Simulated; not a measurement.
Notes on Rb₂ThF₆

```yaml
crystal:
  lattice:
    - [3.42842, 5.93820, 0.00000]
    - [-3.42842, 5.93820, 0.00000]
    - [0.00000, 0.00000, 3.83383]
  atoms:
    - { symbol: F, position: [0.22000, 0.78000, 0.50000] }
    - { symbol: F, position: [0.78000, 0.00000, 0.50000] }
    - { symbol: F, position: [0.00000, 0.22000, 0.50000] }
    - { symbol: Rb, position: [0.33330, 0.33340, 0.50000] }
    - { symbol: Rb, position: [0.66670, 0.66660, 0.50000] }
    - { symbol: F, position: [0.64000, 0.36000, 0.00000] }
    - { symbol: F, position: [0.36000, 0.00000, 0.00000] }
    - { symbol: F, position: [0.00000, 0.64000, 0.00000] }
    - { symbol: Th, position: [0.00000, 0.00000, 0.00000] }
```

Single point with PBE, no spin polarisation. Cutoff 420 eV, PAW datasets, 5×5×7 Γ-centred k mesh, fermi-dirac filling (width 0.0136 eV).

Task: Describe some of the short contacts.

Result: F–Th at 2.44 Å: least valence density 0.39 e/Å³ and ELF 0.17 there. F–F at 2.61 Å: least valence density 0.13 e/Å³ and ELF 0.05 there, a closed-shell (ionic or weak) contact. F–Rb at 2.76 Å: least valence density 0.12 e/Å³ and ELF 0.04 there, a closed-shell (ionic or weak) contact. Both are smooth PAW fields, read partly inside the augmentation spheres.

Task: Is it stable against the elements?

Result: -3.54 eV an atom against the elements' usual phases (free molecules for gases, crystals otherwise, with no correction for O₂ or N₂), so it is bound against them; other compounds may still compete. Relaxing would lower it.

Task: Metal or insulator? Give the gap.

Result: The gap is 5.58 eV, indirect (the least direct gap found is 5.67 eV).

Task: Which atom feels the largest force, and which way?

Result: The largest is on F6 (and as large on other atoms): 1.22 eV/Å, components (1.22, 0.00, 0.00). It makes 0° with the line to a nearest neighbour, Th9 at 2.47 Å, pointing towards it.

Task: What is the character of the valence top and the conduction bottom?

Result: Within 0.7 eV of the edges, the states project mainly on F p (95 %) below the gap and on Th f (93 %) above it.

Task: How is the charge shared?

Result: Bader charges in e: Rb +0.90, Th +2.94, F -0.79. In the mean Th gives up most and F takes most.

Task: Is the cell too large or too small?

Result: The pressure is -1.6 GPa (compression positive), so with the atoms held at these fractions the cell would first shrink; the forces are large, so a full relaxation may end otherwise. The principal stresses -2.1, -2.1, -0.6 GPa differ, so its shape would change too.

Origin: a database entry at a rescaled volume. Caveats: no spin-orbit coupling, which can shift this gap by tenths of an eV.

The run behind this (9 atoms in its input) took 50 s on one thread (processor not recorded). The program was a development build.
